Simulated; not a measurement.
## NbRh: moving Nb off its site

NbRh, P4/mmm, a = 2.842 Å, c = 3.809 Å (as given, not relaxed at this level: 4.0 GPa). The structure is a COD entry; whether it is the stable form wasn't checked. The program: r2SCAN, PAW, 500 eV, Γ-centred 16×16×12 mesh on 2 atoms, Gaussian smearing 0.15 eV; no spin polarisation.

```
CELL_PARAMETERS angstrom
2.84200 0.00000 0.00000
0.00000 2.84200 0.00000
0.00000 0.00000 3.80900
ATOMIC_POSITIONS crystal
Nb 0.00000 0.00000 0.00000
Rh 0.50000 0.50000 0.50000
```

Atom 1 (Nb) moves by x along the unit vector (-0.513, -0.513, -0.688), with its periodic images; all else is held. y is the free energy of the cell over the start, F the force along the path summed over the moved atoms. Symmetry makes y even in x.

| x (Å) | y (meV) | F (eV/Å) |
| --- | --- | --- |
| -0.1000 | 33.94 | 0.68 |
| -0.0500 | 8.45 | 0.34 |
| 0.0000 | 0.00 | 0.00 |
| 0.0125 | 0.53 | -0.08 |
| 0.0250 | 2.11 | -0.17 |
| 0.0375 | 4.75 | -0.25 |
| 0.0625 | 13.21 | -0.42 |
| 0.0750 | 19.04 | -0.51 |
| 0.0875 | ? | ? |

Q: Fit y = c2 x² + c4 x⁴ to the energies of the other rows, give the force constant, and predict energy and force of the missing row.

A: Least squares on the rows shown. y = 3374.1 x² + 1980.7 x⁴. The force constant is 2 c2 = 6.75 eV/Å², for the cell as given, at 4.0 GPa (for all images moving together, not for a lone atom). The force −dy/dx at the missing row is -0.60 eV/Å (computed -0.60). At x = 0.0875 the fit asked for gives 25.95 meV. The run gave 25.95 meV, the same to the digits shown.

Timing: 9 of the runs behind this (r2SCAN single point; inputs of 2 atoms) needed 33 s to 2.2 min of wall time each (median 99 s), on one thread of Arm Neoverse V1. Launch command: `dft run input.yaml --threads 1 --pin off --max-ram 2560MiB --backend cpu --events-out ev --progress --plain --runs-dir out`. The hosts were shared, so the times are rough. The program was a development build.
